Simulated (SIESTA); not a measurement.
KNiF3, 5 atoms in the cell. Symmetry: Pm-3m, No. 221, cubic system. The conventional cell has a = 4.000 Å, b = 4.000 Å, c = 4.000 Å, α = 90.00°, β = 90.00°, γ = 90.00°. Ni (site symmetry m-3m) has 6 F at 2.00 Å as nearest neighbours. Around K (site symmetry m-3m) lie 12 F at 2.83 Å. Around F (site symmetry 4/mmm) lie 2 Ni at 2.00 Å. 

| Quantity | Value |
| --- | --- |
| Program | SIESTA 5.4.2 |
| Task | band structure |
| Functional | LDA |
| Potentials or basis | PseudoDojo 0.4 standard (LDA files) |
| Basis | DZP (energy shift 0.003 Ry; two zetas on semicore shells; d shell added on K) |
| Grid cutoff | 800 Ry |
| Energy shift | 0.003 Ry |
| k mesh | 7 × 7 × 7 |
| Occupations | fermi-dirac, width 0.05 eV |
| Spin | collinear spin, ferromagnetic start |
| Starting moments | [1.0, 0.0, 0.0, 0.0, 0.0] μB |

Potentials or basis: PseudoDojo 0.4 standard (LDA files), DZP (energy shift 0.003 Ry; two zetas on semicore shells; d shell added on K).

Run with:

```bash
$ siesta KNiF3.fdf > KNiF3.out 2>&1
```

Hardware: 1 thread of Arm Neoverse V1, with other jobs on the host.

**Question.** How long does it take, and how much memory?

**Answer.** It took 22 min on 1 thread of Arm Neoverse V1, on a shared host, peak memory 0.45 GiB. Counts: scf iterations 151, k points 172, bands 80.
